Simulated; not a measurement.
# Zn3P2S8: gradients and densities at the nuclei, part 2 of 2

Wanted: quadrupolar parameters for every site of Zn3P2S8, with a sense of how robust they are. The cell is a computed entry of the Materials Project. Planned: a single point, then r2SCAN.

DFT, PBE, plane-wave PAW, default files, scalar-relativistic, as far as a step names no other. The steps go on from the part before.

## 3. Functional r2SCAN

input.yaml

```yaml
crystal:
  lattice:
    - [7.905616, 0.0, 0.0]
    - [0.0, 7.905616, 0.0]
    - [0.0, 0.0, 9.201905]
  atoms:
    - { symbol: Zn, position: [0.5, 0.0, 0.481876] }
    - { symbol: Zn, position: [0.0, 0.5, 0.518124] }
    - { symbol: Zn, position: [0.5, 0.0, 0.018124] }
    - { symbol: Zn, position: [0.0, 0.5, 0.981876] }
    - { symbol: Zn, position: [0.5, 0.5, 0.0] }
    - { symbol: Zn, position: [0.0, 0.0, 0.5] }
    - { symbol: P, position: [0.743432, 0.243432, 0.25] }
    - { symbol: P, position: [0.243432, 0.256568, 0.75] }
    - { symbol: P, position: [0.756568, 0.743432, 0.75] }
    - { symbol: P, position: [0.256568, 0.756568, 0.25] }
    - { symbol: S, position: [0.247754, 0.523117, 0.138382] }
    - { symbol: S, position: [0.523117, 0.752246, 0.861618] }
    - { symbol: S, position: [0.976883, 0.252246, 0.361618] }
    - { symbol: S, position: [0.023117, 0.747754, 0.361618] }
    - { symbol: S, position: [0.747754, 0.976883, 0.638382] }
    - { symbol: S, position: [0.252246, 0.023117, 0.638382] }
    - { symbol: S, position: [0.764305, 0.033468, 0.125419] }
    - { symbol: S, position: [0.033468, 0.235695, 0.874581] }
    - { symbol: S, position: [0.966532, 0.764305, 0.874581] }
    - { symbol: S, position: [0.235695, 0.966532, 0.125419] }
    - { symbol: S, position: [0.533468, 0.264305, 0.374581] }
    - { symbol: S, position: [0.466532, 0.735695, 0.374581] }
    - { symbol: S, position: [0.735695, 0.533468, 0.625419] }
    - { symbol: S, position: [0.264305, 0.466532, 0.625419] }
    - { symbol: S, position: [0.752246, 0.476883, 0.138382] }
    - { symbol: S, position: [0.476883, 0.247754, 0.861618] }
kpoints:
  mp_grid: { grid: [4, 4, 3] }
scf:
  occupations: { method: fermi_dirac, width: 0.02 }
hamiltonian:
  xc: r2scan
  pseudopotentials: { kind: paw }
output:
  forces: true
  stress: true
  populations: true
  efg:
    quadrupole_moments_barn: { Zn: 0.122, S: -0.0694 }
    contact_densities: true
```

Launch:

```bash
$ dft run input.yaml --threads 1 --pin off --max-ram 2560MiB --backend cpu --events-out ev --progress --plain --runs-dir out
```

Output:

```text
Warning: RAYON_NUM_THREADS=1 ignored (pool sized by the plan → 1); use --threads N
Engine: dft, aarch64-unknown-linux-gnu
Pseudopotentials: kind: paw
Pseudopotential: Zn, paw, valence charge 12, recommended cutoff 500 eV (meta_gga), Zn.paw
Pseudopotential: P, paw, valence charge 5, recommended cutoff 500 eV (meta_gga), P.paw
Pseudopotential: S, paw, valence charge 6, recommended cutoff 500 eV (meta_gga), S.paw
Functional definition: r2SCAN
  parameter k0 = 0.174
  parameter k1 = 0.065
  parameter a1 = 4.9479
  exchange = r2scan_x(k0 = k0, k1 = k1, a1 = a1)
  correlation = r2scan_c
Crystal: 26 atoms, lattice volume = 575.108 Å³
Basis set: ecut = 500 eV, 14649 PW (Γ), exchange–correlation on 240×240×288 points (64 copies of the dense FFT grid, shifted against one another)
Bands: 120, of which v1, the nominal top of the filled ones, is band 94 counted from 1 (93 counted from 0)
Symmetry: 8 space group operations
Space group: P-4n2 (ITA 118), of the structure as read, at distance tolerance 8.3e-5 Å
k-points: 12 of 48 (time reversal used)
Non-local potential: Zn, projectors of the file, l = 0: 2, l = 1: 2, l = 2: 3, l = 3: 1
Non-local potential: P, projectors of the file, l = 0: 2, l = 1: 2, l = 2: 2
Non-local potential: S, projectors of the file, l = 0: 2, l = 1: 2, l = 2: 2
PAW form: soft (Blöchl's): semilocal exchange-correlation on the pseudo side does not see the compensation charge
PAW frozen core: Zn, regenerated for the run's functional (the file was generated under x = pbe(κ = 0.804, μ = 0.2195149727645171), c = pbe(β = 0.06672455060314922))
PAW frozen core: P, regenerated for the run's functional (the file was generated under x = pbe(κ = 0.804, μ = 0.2195149727645171), c = pbe(β = 0.06672455060314922))
PAW frozen core: S, regenerated for the run's functional (the file was generated under x = pbe(κ = 0.804, μ = 0.2195149727645171), c = pbe(β = 0.06672455060314922))
PAW one-centre angular grid: Zn, 590 points (default); XC on 261 of its mesh's 2673 points in the sphere
PAW one-centre angular grid: P, 302 points (default); XC on 160 Gauss nodes
PAW one-centre angular grid: S, 302 points (default); XC on 160 Gauss nodes
Initial density: superposition of atomic densities (neutral atoms: chi_scale 0, normalization atom), corrected by the library's trained network
Initial wavefunctions: pseudopotential atomic-orbital guess
Functional: x = r2scan, c = r2scan; τ floored in thin density (d = 2e-4 eV/Å³)
SCF iter   1: F=—  HF=-37498.728330 eV  |F-HF|=—  |Δ(HF+E_count)|=         —  Δρ=1.10e-2  dr2=4.37e-1  dr2_τ=2.70e-1  ethr=1.77e-3  ⟨swp⟩=7.9  Hψ=6993  notcnv=0  defer=53
preconditioner: auto → Resta (q_TF=auto, 2.264 Å⁻¹)  ε∞=4.8  [insulator: Δε(μ)=2.770 eV  Ē_g=10.838 eV  σ=0.020 eV  W_gap=1.00  n_scr=118 (ndim 8)  ℏωp=21.2 eV  f_vac=0.037  D(μ)=0.00/eV (n_scr^D=0)  ε∞_Penn≈4.8]
SCF iter   2: F=—  HF=-37498.788251 eV  |F-HF|=—  |Δ(HF+E_count)|=   5.99e-2  Δρ=2.78e-3  dr2=3.89e-2  dr2_τ=2.24e-3  ethr=2.33e-4  ⟨swp⟩=2.3  Hψ=2650  notcnv=0  defer=244
SCF iter   3: F=—  HF=-37498.767828 eV  |F-HF|=—  |Δ(HF+E_count)|=   2.04e-2  Δρ=2.71e-3  dr2=2.48e-2  dr2_τ=2.93e-4  ethr=2.07e-5  ⟨swp⟩=2.0  Hψ=2200  notcnv=0  defer=244
SCF iter   4: F=—  HF=-37498.763802 eV  |F-HF|=—  |Δ(HF+E_count)|=   4.03e-3  Δρ=9.69e-4  dr2=5.02e-3  dr2_τ=6.52e-5  ethr=1.32e-5  ⟨swp⟩=2.0  Hψ=2097  notcnv=0  defer=244
SCF iter   5: F=—  HF=-37498.763175 eV  |F-HF|=—  |Δ(HF+E_count)|=   6.27e-4  Δρ=2.27e-4  dr2=4.01e-4  dr2_τ=6.00e-6  ethr=2.67e-6  ⟨swp⟩=2.8  Hψ=2721  notcnv=0  defer=244
SCF iter   6: F=—  HF=-37498.763174 eV  |F-HF|=—  |Δ(HF+E_count)|=   1.52e-6  Δρ=6.55e-5  dr2=3.20e-5  dr2_τ=8.19e-7  ethr=2.14e-7  ⟨swp⟩=2.7  Hψ=2190  notcnv=0  defer=244
SCF iter   7: F=—  HF=-37498.763157 eV  |F-HF|=—  |Δ(HF+E_count)|=   1.67e-5  Δρ=4.28e-5  dr2=7.96e-6  dr2_τ=1.20e-7  ethr=1.70e-8  ⟨swp⟩=2.0  Hψ=2132  notcnv=0  defer=244
SCF iter   8: F=—  HF=-37498.763154 eV  |F-HF|=—  |Δ(HF+E_count)|=   3.04e-6  Δρ=9.69e-6  dr2=7.15e-7  dr2_τ=2.60e-8  ethr=4.24e-9  ⟨swp⟩=2.0  Hψ=2079  notcnv=0  defer=244
SCF iter   9: F=-37498.763154 eV  HF=-37498.763154 eV  |F-HF|=1.89e-8  |Δ(HF+E_count)|=   3.49e-7  Δρ=2.44e-6  dr2=5.01e-8  dr2_τ=1.27e-9  ethr=5.32e-11  ⟨swp⟩=12.3  Hψ=9031  notcnv=0
SCF 1 converged in 9 iterations: F = -37498.763154 eV  dr2 = 5.01e-8
SCF converged after 9 iterations
Free energy (F): -37498.763154 eV
Harris-Foulkes:  -37498.763154 eV  (|F-HF|=1.89e-8)
Internal energy: -37498.763154 eV  (E = F + TS)
E sigma→0 (E₀):  -37498.763154 eV
Fermi energy:    5.490696 eV
--- Per-component energies (eV) ---
  E_band       = -353.149186
  E_kinetic    = 2769.686414
  E_local      = -16002.231260  (includes V_loc(G=0)·N_el)
  E_nonlocal   = 4292.091570
  E_hartree    = 6578.311412
  E_xc         = -2439.634117
  E_vxc        = -2090.306635  (∫ρ·V_xc dr)
  E_paw        = -23158.353964  (= ΣΔE_a)
  E_vpaw       = -2581.780123  (= ΣTr[D̂ρ^β])
  E_aug_tail   = -0.000290  (compensation charges beyond the density's cutoff)
  E_vtau       = 102.769305  (kinetic-family band-sum trace: ∫τ·v_τ [+ j·A + Jᵃ·Aᵃ] dr)
  E_ewald      = -9535.417571
  E_core_change = -3.215349  (= ΣΔE_core)
  E_smearing   = -0.000000  (= −TS)
  E_closure    = 0.000000  (closes the sum)
  Σ components = -37498.763154   (vs F -37498.763154, Δ=0.00e0)
--- Forces (eV/Å), atoms counted from 1 ---
  atom   1  Zn    -0.00000000    -0.00000000     0.04017465
  atom   2  Zn    -0.00000000    -0.00000000    -0.04017465
  atom   3  Zn    -0.00000000     0.00000000    -0.04017465
  atom   4  Zn    -0.00000000     0.00000000     0.04017465
  atom   5  Zn    -0.00000000    -0.00000000     0.00000000
  atom   6  Zn    -0.00000000     0.00000000     0.00000000
  atom   7  P      0.00665340     0.00665340     0.00000000
  atom   8  P      0.00665340    -0.00665340     0.00000000
  atom   9  P     -0.00665340     0.00665340    -0.00000000
  atom  10  P     -0.00665340    -0.00665340    -0.00000000
  atom  11  S      0.03773254     0.13202919    -0.10059296
  atom  12  S      0.13202919    -0.03773254     0.10059296
  atom  13  S     -0.13202919    -0.03773254     0.10059296
  atom  14  S      0.13202919     0.03773254     0.10059296
  atom  15  S      0.03773254    -0.13202919    -0.10059296
  atom  16  S     -0.03773254     0.13202919    -0.10059296
  atom  17  S     -0.18018385     0.12667305     0.03861102
  atom  18  S      0.12667305     0.18018385    -0.03861102
  atom  19  S     -0.12667305    -0.18018385    -0.03861102
  atom  20  S      0.18018385    -0.12667305     0.03861102
  atom  21  S      0.12667305    -0.18018385    -0.03861102
  atom  22  S     -0.12667305     0.18018385    -0.03861102
  atom  23  S      0.18018385     0.12667305     0.03861102
  atom  24  S     -0.18018385    -0.12667305     0.03861102
  atom  25  S     -0.03773254    -0.13202919    -0.10059296
  atom  26  S     -0.13202919     0.03773254     0.10059296
  max |Σ_I F_I| component: 2.78e-17 eV/Å
--- Stress (GPa, compression-positive) ---
       -1.929003       0.000000      -0.000000
        0.000000      -1.929003       0.000000
        0.000000       0.000000      -1.708194
  P = ⅓ Tr σ = -1.8554 GPa (-18.554 kbar)
--- PAW observables at the nuclei: V_zz in 10²¹ V/m², potentials from the cell's mean, atoms counted from 1 ---
  atom   1  Zn V_zz =    -4.702345   η = 0.1995   by run symmetry: allowed   C_q = -13.8717 MHz
            electrostatic potential = -3940.189781 V   contact ρ = 166447.954084 e/Å³
  atom   2  Zn V_zz =    -4.702345   η = 0.1995   by run symmetry: allowed   C_q = -13.8717 MHz
            electrostatic potential = -3940.189781 V   contact ρ = 166447.954084 e/Å³
  atom   3  Zn V_zz =    -4.702345   η = 0.1995   by run symmetry: allowed   C_q = -13.8717 MHz
            electrostatic potential = -3940.189781 V   contact ρ = 166447.954084 e/Å³
  atom   4  Zn V_zz =    -4.702345   η = 0.1995   by run symmetry: allowed   C_q = -13.8717 MHz
            electrostatic potential = -3940.189781 V   contact ρ = 166447.954084 e/Å³
  atom   5  Zn V_zz =    +1.353893   η = 0.0000   by run symmetry: allowed   C_q = +3.9939 MHz
            electrostatic potential = -3939.995447 V   contact ρ = 166447.060641 e/Å³
  atom   6  Zn V_zz =    +1.353893   η = 0.0000   by run symmetry: allowed   C_q = +3.9939 MHz
            electrostatic potential = -3939.995447 V   contact ρ = 166447.060641 e/Å³
  atom   7  P  V_zz =    -2.581122   η = 0.8742   by run symmetry: allowed
            electrostatic potential = -1487.786160 V   contact ρ = 15991.469628 e/Å³
  atom   8  P  V_zz =    -2.581122   η = 0.8742   by run symmetry: allowed
            electrostatic potential = -1487.786160 V   contact ρ = 15991.469628 e/Å³
  atom   9  P  V_zz =    -2.581122   η = 0.8742   by run symmetry: allowed
            electrostatic potential = -1487.786160 V   contact ρ = 15991.469628 e/Å³
  atom  10  P  V_zz =    -2.581122   η = 0.8742   by run symmetry: allowed
            electrostatic potential = -1487.786160 V   contact ρ = 15991.469628 e/Å³
  atom  11  S  V_zz =   +16.822909   η = 0.6055   by run symmetry: allowed   C_q = -28.2303 MHz
            electrostatic potential = -1630.182058 V   contact ρ = 19739.128528 e/Å³
  atom  12  S  V_zz =   +16.822909   η = 0.6055   by run symmetry: allowed   C_q = -28.2303 MHz
            electrostatic potential = -1630.182058 V   contact ρ = 19739.128528 e/Å³
  atom  13  S  V_zz =   +16.822909   η = 0.6055   by run symmetry: allowed   C_q = -28.2303 MHz
            electrostatic potential = -1630.182058 V   contact ρ = 19739.128528 e/Å³
  atom  14  S  V_zz =   +16.822909   η = 0.6055   by run symmetry: allowed   C_q = -28.2303 MHz
            electrostatic potential = -1630.182058 V   contact ρ = 19739.128528 e/Å³
  atom  15  S  V_zz =   +16.822909   η = 0.6055   by run symmetry: allowed   C_q = -28.2303 MHz
            electrostatic potential = -1630.182058 V   contact ρ = 19739.128528 e/Å³
  atom  16  S  V_zz =   +16.822909   η = 0.6055   by run symmetry: allowed   C_q = -28.2303 MHz
            electrostatic potential = -1630.182058 V   contact ρ = 19739.128528 e/Å³
  atom  17  S  V_zz =   +18.480957   η = 0.5676   by run symmetry: allowed   C_q = -31.0126 MHz
            electrostatic potential = -1630.722538 V   contact ρ = 19740.636243 e/Å³
  atom  18  S  V_zz =   +18.480957   η = 0.5676   by run symmetry: allowed   C_q = -31.0126 MHz
            electrostatic potential = -1630.722538 V   contact ρ = 19740.636243 e/Å³
  atom  19  S  V_zz =   +18.480957   η = 0.5676   by run symmetry: allowed   C_q = -31.0126 MHz
            electrostatic potential = -1630.722538 V   contact ρ = 19740.636243 e/Å³
  atom  20  S  V_zz =   +18.480957   η = 0.5676   by run symmetry: allowed   C_q = -31.0126 MHz
            electrostatic potential = -1630.722538 V   contact ρ = 19740.636243 e/Å³
  atom  21  S  V_zz =   +18.480957   η = 0.5676   by run symmetry: allowed   C_q = -31.0126 MHz
            electrostatic potential = -1630.722538 V   contact ρ = 19740.636243 e/Å³
  atom  22  S  V_zz =   +18.480957   η = 0.5676   by run symmetry: allowed   C_q = -31.0126 MHz
            electrostatic potential = -1630.722538 V   contact ρ = 19740.636243 e/Å³
  atom  23  S  V_zz =   +18.480957   η = 0.5676   by run symmetry: allowed   C_q = -31.0126 MHz
            electrostatic potential = -1630.722538 V   contact ρ = 19740.636243 e/Å³
  atom  24  S  V_zz =   +18.480957   η = 0.5676   by run symmetry: allowed   C_q = -31.0126 MHz
            electrostatic potential = -1630.722538 V   contact ρ = 19740.636243 e/Å³
  atom  25  S  V_zz =   +16.822909   η = 0.6055   by run symmetry: allowed   C_q = -28.2303 MHz
            electrostatic potential = -1630.182058 V   contact ρ = 19739.128528 e/Å³
  atom  26  S  V_zz =   +16.822909   η = 0.6055   by run symmetry: allowed   C_q = -28.2303 MHz
            electrostatic potential = -1630.182058 V   contact ρ = 19739.128528 e/Å³
--- Band table (eV; the first three rows and the last of 12) ---
  k-point 0: bands = ["-11.9084", "-11.6820", "-11.6466", "-11.6466", "-9.2243", "-9.0768", "-9.0520", "-8.9630", "-8.9512", "-8.9216", "-8.9216", "-8.7840", "-8.7840", "-8.6395", "-8.6395", "-8.4187", "-5.0351", "-4.4806", "-4.3392", "-4.3392", "-2.7203", "-2.5949", "-2.5743", "-2.5383", "-2.5368", "-2.5368", "-2.4868", "-2.4726", "-2.4726", "-2.3290", "-2.3270", "-2.3100", "-2.3100", "-2.2639", "-2.2635", "-2.2120", "-2.2120", "-2.1442", "-2.1442", "-2.1404", "-2.1361", "-2.1229", "-2.1175", "-2.1139", "-2.1048", "-2.0923", "-2.0616", "-1.9875", "-1.9875", "-1.9077", "-1.8229", "-1.7581", "-1.1460", "-1.1460", "-0.7180", "-0.7180", "-0.6515", "-0.6182", "-0.6019", "-0.5789", "-0.3931", "-0.3931", "-0.2372", "-0.0184", "0.2036", "0.8424", "0.9767", "1.3257", "1.4962", "1.7182", "1.7182", "1.7932", "2.0257", "2.0949", "2.0977", "2.0977", "2.3305", "2.3305", "2.4740", "2.4740", "2.7287", "2.7287", "2.9754", "3.2044", "3.2044", "3.2282", "3.3397", "3.3487", "3.3487", "3.5372", "3.7542", "3.7542", "4.0318", "4.1204", "6.8618", "7.0770", "7.1898", "7.2249", "7.2249", "7.5600", "7.7892", "7.8342", "7.8342", "8.0051", "8.3143", "8.3143", "8.4089", "8.5340", "9.0156", "9.3661", "9.3661", "9.3690", "9.5040", "9.5222", "9.7881", "10.1881", "10.2484", "10.3667", "10.5306", "10.5768"]
  k-point 1: bands = ["-11.8574", "-11.7449", "-11.6465", "-11.6465", "-9.1547", "-9.0787", "-9.0496", "-8.9848", "-8.9181", "-8.9181", "-8.8565", "-8.7888", "-8.7888", "-8.6393", "-8.6393", "-8.5790", "-4.8784", "-4.6027", "-4.3343", "-4.3343", "-2.6679", "-2.6114", "-2.5699", "-2.5591", "-2.5223", "-2.5223", "-2.4881", "-2.4881", "-2.4196", "-2.3410", "-2.3124", "-2.3124", "-2.2944", "-2.2708", "-2.2209", "-2.2136", "-2.2136", "-2.1512", "-2.1512", "-2.1438", "-2.1372", "-2.1240", "-2.1123", "-2.0977", "-2.0914", "-2.0863", "-2.0810", "-1.9939", "-1.9595", "-1.9595", "-1.7407", "-1.5853", "-1.1848", "-1.0729", "-0.9978", "-0.9978", "-0.8013", "-0.8013", "-0.5918", "-0.5918", "-0.5616", "-0.5131", "-0.2261", "-0.0525", "0.7569", "0.9208", "1.2095", "1.3320", "1.4805", "1.9031", "1.9587", "1.9587", "1.9642", "2.1509", "2.1509", "2.3454", "2.3454", "2.4189", "2.5347", "2.5347", "2.5710", "2.6935", "2.6935", "3.1013", "3.1013", "3.1106", "3.2202", "3.2202", "3.3636", "3.4836", "3.7105", "3.7105", "3.7354", "3.8905", "7.1190", "7.2089", "7.2089", "7.3466", "7.7267", "7.7915", "7.9946", "7.9946", "8.0789", "8.2302", "8.4655", "8.4655", "8.5015", "8.5062", "8.9448", "8.9630", "9.0603", "9.0968", "9.0968", "9.2774", "9.3187", "9.6118", "9.9916", "10.0513", "10.7299", "10.7360"]
  k-point 2: bands = ["-11.8727", "-11.6888", "-11.6746", "-11.6505", "-9.1881", "-9.0461", "-9.0441", "-8.9915", "-8.9808", "-8.9217", "-8.8675", "-8.8348", "-8.8040", "-8.6769", "-8.6027", "-8.4438", "-4.9295", "-4.4712", "-4.4065", "-4.3371", "-2.6825", "-2.5883", "-2.5736", "-2.5516", "-2.5364", "-2.5051", "-2.5026", "-2.4633", "-2.4288", "-2.3808", "-2.3654", "-2.3274", "-2.3158", "-2.2604", "-2.2485", "-2.2339", "-2.2194", "-2.1807", "-2.1727", "-2.1401", "-2.1268", "-2.1183", "-2.1054", "-2.1032", "-2.0975", "-2.0740", "-2.0636", "-2.0379", "-1.9633", "-1.8330", "-1.8235", "-1.5923", "-1.3892", "-1.0773", "-0.8290", "-0.7132", "-0.6898", "-0.6308", "-0.6292", "-0.5185", "-0.4067", "-0.3148", "-0.2622", "0.1165", "0.3546", "0.9528", "1.0711", "1.2533", "1.3127", "1.5855", "1.7161", "1.8154", "1.8982", "2.0590", "2.1306", "2.2256", "2.2734", "2.4414", "2.4973", "2.6310", "2.6960", "2.7510", "2.9135", "3.0239", "3.1406", "3.1505", "3.1789", "3.3053", "3.3734", "3.3953", "3.6352", "3.7653", "3.8522", "4.0258", "6.9370", "7.1984", "7.3361", "7.4188", "7.5035", "7.8238", "7.8286", "8.0092", "8.0602", "8.2586", "8.4210", "8.4870", "8.5113", "8.6073", "8.9130", "9.1543", "9.2866", "9.3371", "9.4687", "9.5301", "9.6365", "10.1263", "10.2027", "10.3481", "10.5858", "10.7835"]
  k-point 11: bands = ["-11.7288", "-11.7213", "-11.7213", "-11.7074", "-9.2383", "-9.1074", "-9.1074", "-9.0747", "-8.9195", "-8.9195", "-8.8393", "-8.8070", "-8.6419", "-8.6152", "-8.6152", "-8.5614", "-4.5712", "-4.5712", "-4.4972", "-4.4428", "-2.6029", "-2.6029", "-2.5668", "-2.5353", "-2.5353", "-2.5003", "-2.4603", "-2.4302", "-2.4222", "-2.4222", "-2.3398", "-2.3398", "-2.3353", "-2.3127", "-2.3085", "-2.2863", "-2.2625", "-2.2133", "-2.1924", "-2.1596", "-2.1428", "-2.1287", "-2.1287", "-2.1212", "-2.1130", "-2.1130", "-2.0928", "-2.0928", "-2.0494", "-2.0494", "-1.2389", "-1.1828", "-1.1828", "-0.9736", "-0.9360", "-0.9007", "-0.6626", "-0.6626", "-0.4963", "-0.4907", "-0.4907", "-0.3078", "0.3499", "0.4828", "0.4828", "0.6477", "0.8391", "0.8391", "1.0376", "1.2932", "1.6267", "1.6267", "1.8081", "2.0325", "2.2199", "2.2199", "2.2323", "2.4263", "2.4927", "2.5901", "2.6216", "2.6216", "2.7717", "2.8228", "2.8545", "2.8545", "3.0883", "3.3117", "3.3117", "3.5345", "3.6553", "3.8403", "3.8403", "3.8717", "7.5726", "7.5859", "7.5859", "7.6824", "7.8642", "7.8642", "7.9440", "8.0943", "8.3747", "8.5057", "8.5057", "8.8146", "8.8146", "8.8835", "8.9017", "9.1786", "9.7284", "9.7785", "9.7785", "10.0795", "10.4246", "10.4630", "10.4693", "10.4693", "10.6042", "10.6042"]
--- Löwdin populations: 26 sites ---
  site symbol       q [e]
     0     Zn     10.7047
     1     Zn     10.7047
     2     Zn     10.7047
     3     Zn     10.7047
     4     Zn     10.6976
     5     Zn     10.6976
     6      P      4.0658
     7      P      4.0658
     8      P      4.0658
     9      P      4.0658
    10      S      6.6137
    11      S      6.6137
    12      S      6.6137
    13      S      6.6137
    14      S      6.6137
    15      S      6.6137
    16      S      6.4924
    17      S      6.4924
    18      S      6.4924
    19      S      6.4924
    20      S      6.4924
    21      S      6.4924
    22      S      6.4924
    23      S      6.4924
    24      S      6.6137
    25      S      6.6137
  spilling = 0.014222 (of n_electrons = 188.000000)
```

Wall time 4.1 min (1 thread of Arm Neoverse V2, shared host); peak memory 2 GiB.

State: gap on the mesh 2.74 eV, largest force 0.224 eV/Å, pressure -1.9 GPa.

Beside the values of step 2 (V_zz in 10²¹ V/m²):

```tsv
site	atoms	V_zz, PBE	V_zz, r2SCAN	η, PBE	η, r2SCAN
Zn1	1, 2, 3, …	-4.58	-4.70	0.19	0.20
Zn5	5, 6	1.37	1.35	0.00	0.00
P	7, 8, 9, …	-2.49	-2.58	0.86	0.87
S11	11, 12, 13, …	16.57	16.82	0.66	0.61
S17	17, 18, 19, …	18.31	18.48	0.62	0.57
```

The sizes of the gradients above 0.15 moved by 1.5 % in the median, 4 % at the site that moves most (small gradients counted from 0.15; P, -2.49 to -2.58). The cutoff follows the datasets, from 420 to 500 eV.

## 4. Spectra that follow from step 2

⁶⁷Zn (I = 5/2, Q = 122.0 mb) in zero field: pure quadrupole lines, for atoms at rest. Strengths are squared matrix elements for a powder, against the strongest line of the same site.

```tsv
site	count	line (MHz)	strength
Zn1	4	2.11	1.00
Zn1	4	4.02	0.65
Zn5	2	0.604	1.00
Zn5	2	1.21	0.63
```

## 5. Summary of results

This closing draws on all 2 parts.

| quantity | value |
| --- | --- |
| state (step 2) | gap on the mesh 2.41 eV, largest force 0.117 eV/Å, pressure 0.2 GPa |
| V_zz by site, step 2 (10²¹ V/m²) | Zn1 -4.58, Zn5 1.37, P -2.49, S11 16.57, S17 18.31 |
| largest C_Q in size, step 2 | 30.7 MHz, ³³S at S17 |
| step 3 (functional r2SCAN) against step 2 | 1.5 % in the median, 4 % at the site that moves most (small gradients counted from 0.15; P, -2.49 to -2.58) |

In words: Site S17 (1 P at 2.02 Å, 1 Zn at 2.33 Å, angle 105°) carries the largest gradient. Going from PBE to r2SCAN moves the gradients by up to 4 %. The ⁶⁷Zn zero-field lines reach up to 4.02 MHz, for nuclei at rest; thermal motion mostly lowers such lines a little.

These are semilocal Kohn-Sham gaps, which aren't the measured quantity. Such gaps usually fall short of the measured ones.
